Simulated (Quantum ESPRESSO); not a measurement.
## PtSeS under changes of volume

One of the cells (21.242 Å³/atom); the others are scaled copies at fixed shape and fractional positions:

```
Pt Se S
1.0
     3.68248    0.00000    0.00000
    -1.84124    3.18912    0.00000
     0.00000    0.00000    5.42638
Pt Se S
1 1 1
Direct
  0.33333 0.66667 0.00807
  0.00000 0.00000 0.76167
  0.66667 0.33333 0.23026
```

The cell comes from a database or a generator and needn't be the stable form of this composition.

```yaml
Program: Quantum ESPRESSO 7.5
Functional: LDA
Potentials_or_basis: GBRV 1.5 LDA
Cutoff: 612 eV
Density_cutoff: 4898 eV
k_mesh: 8 × 8 × 5
Occupations: fermi-dirac, width 0.05 eV
Spin: no spin polarisation
```

```tsv
volume (Å³/atom)	energy over the lowest point (meV/atom)	pressure (GPa)	gap on the mesh (eV)
19.968	0.00	-0.3	0.56
20.393	4.04	-3.0	0.52
20.817	14.93	-5.5	0.49
21.242	31.86	-7.6	0.47
21.667	?	?	?
22.092	81.07	-11.1	0.42
22.517	112.12	-12.6	0.40
```

Problem. What does the run at 21.667 Å³/atom give?

Solution. Energy over the lowest point 54.11 meV/atom; pressure -9.5 GPa; gap on the mesh 0.44 eV.

Worked out: A Birch-Murnaghan fit of order 3 (a polynomial in V^(-2/3)) to the other rows has its minimum at 19.95 Å³/atom, just outside them, with B0 = V·E''(V) = 139 GPa and B' = 5.0 at fixed shape and positions, which overstates the stiffness. It gives 54.13 meV/atom at 21.667 Å³/atom, against the run's 54.11, and -dE/dV = -9.3 GPa, against -9.5. A parabola through the other rows of the gap, of slope -1.17 eV per unit of ln V there, gives 0.44 eV, against the run's 0.44.

Energies are extrapolated to zero smearing.

Caveats: spin-orbit coupling is left out, which moves the levels of the heavy elements; an odd mesh through Γ misses points on the zone boundary, where band edges often lie.

Run times: 7 timed runs behind this (LDA single point; inputs of 3 atoms) took 13 to 17 s of wall time each (median 14 s), on 2 MPI ranks of AMD EPYC 9R45 (Zen 5). Launch command: `OMP_NUM_THREADS=1 mpirun -n 2 pw.x -nk 2 -in pw.in > pw.out`. The hosts were shared with other jobs.
